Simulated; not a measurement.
**RbBiF4, one structure, two calculations**

Cell: a Materials Project structure (computed, not necessarily an observed phase), taken as it stands.

Space group Fd-3m:1 (No. 227); a = 12.0719 Å.

| site | Wyckoff | site symmetry | x | y | z |
| --- | --- | --- | --- | --- | --- |
| Rb | 16c | .-3m | 0.3750 | 0.3750 | 0.1250 |
| Bi | 16d | .-3m | 0.1250 | 0.3750 | 0.8750 |
| F9 | 48f | 2.mm | 0.2500 | 0.2500 | 0.9626 |
| F16 | 8a | -43m | 0.7500 | 0.7500 | 0.2500 |
| F21 | 8b | -43m | 0.2500 | 0.2500 | 0.7500 |

One atom of each set is listed; the run and its k-mesh use a cell of 24 atoms with edges of 8.54, 8.54, 8.54 Å.

First run. The numbers come from a DFT calculation (PBE, plane waves and PAW, scalar-relativistic, 420 eV cutoff, Γ-centred 4×4×4 k-points, Fermi–Dirac smearing 0.02 eV).

```csv
site,V_zz (10²¹ V/m²),η
Rb,-9.51,0.00
Bi,2.33,0.00
F9,8.29,0.05
```

Second run. The same atoms and settings, except that the functional is r2SCAN and the cutoff is 500 eV.

Problem. What does the second run give?

Solution. 

| site | V_zz | η | change of V_zz |
| --- | --- | --- | --- |
| Rb | -9.74 | 0.00 | -0.23 |
| Bi | 3.05 | 0.00 | +0.72 |
| F9 | 8.05 | 0.00 | -0.24 |

The largest change of V_zz is on Bi, from 2.33 to 3.05. In per cent, |V_zz| changes by +2 on Rb, +31 on Bi, -3 on F (all sites that start above 0.5). Sites without a gradient aren't listed.

Spin–orbit coupling is left out, which by the program's warning shifts gradients at and beside Bi by some per cent, and by up to a factor of two.

Cost: of two timed runs behind this (inputs of 24 atoms), the shorter took 52 s of wall time and the longer 1.9 min, on one thread of Arm Neoverse V1. Launch command: `dft run input.yaml --threads 1 --pin off --max-ram 3072MiB --backend cpu --events-out ev --progress --plain --runs-dir out`. The hosts were shared, so the times are rough. The program was a development build.
